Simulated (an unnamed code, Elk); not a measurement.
**Convergence of YSb**

```
Y Sb
1.0
     0.00000    3.10579    3.10579
     3.10579    0.00000    3.10579
     3.10579    3.10579    0.00000
Y Sb
1 1
Direct
  0.50000 0.50000 0.50000
  0.00000 0.00000 0.00000
```

Atom numbers follow the list: Y1, Sb2.

The cell is the one relaxed in the Materials Project (mp-215), not relaxed further here; entries there can be hypothetical.

No spin–orbit coupling, which matters for the heavy atoms here.

Sphere radii of the base run: Y 2.60, Sb 2.60 bohr.

Level of theory: DFT, PBE, all-electron APW+lo, Dirac cores, scalar-relativistic bands in Elk 11.2.3 with local patches.

Numerical set-up: a Γ-centred 9×9×9 k mesh, Fermi–Dirac smearing of 0.0544 eV, R·Kmax = 8 on the mean sphere radius, lmax = 10, no spin polarisation; the unnamed code's LAPW agrees with Elk's plain run of this crystal in finding no gap (where the two part, Elk's levels and gaps are left out). One setting is then changed at a time.

| rgkmax | free energy less the base's (meV/atom) | Y1 1s below the Fermi level (eV) | charge in the sphere of Y1 (e) | loops | basis size at Γ |
| --- | --- | --- | --- | --- | --- |
| 8.0 (base) | 0.0 | 16855.46 | 36.733 | 18 | 209 |
| 6.5 | 252 | 16855.50 | 36.717 | 17 | 141 |
| 8.5 | -19.2 | 16855.46 | 36.734 | 18 | 287 |

Wall time with 2 atoms in the input: unnamed code, 23 s, on one thread (processor not recorded). The unnamed code was a development build.
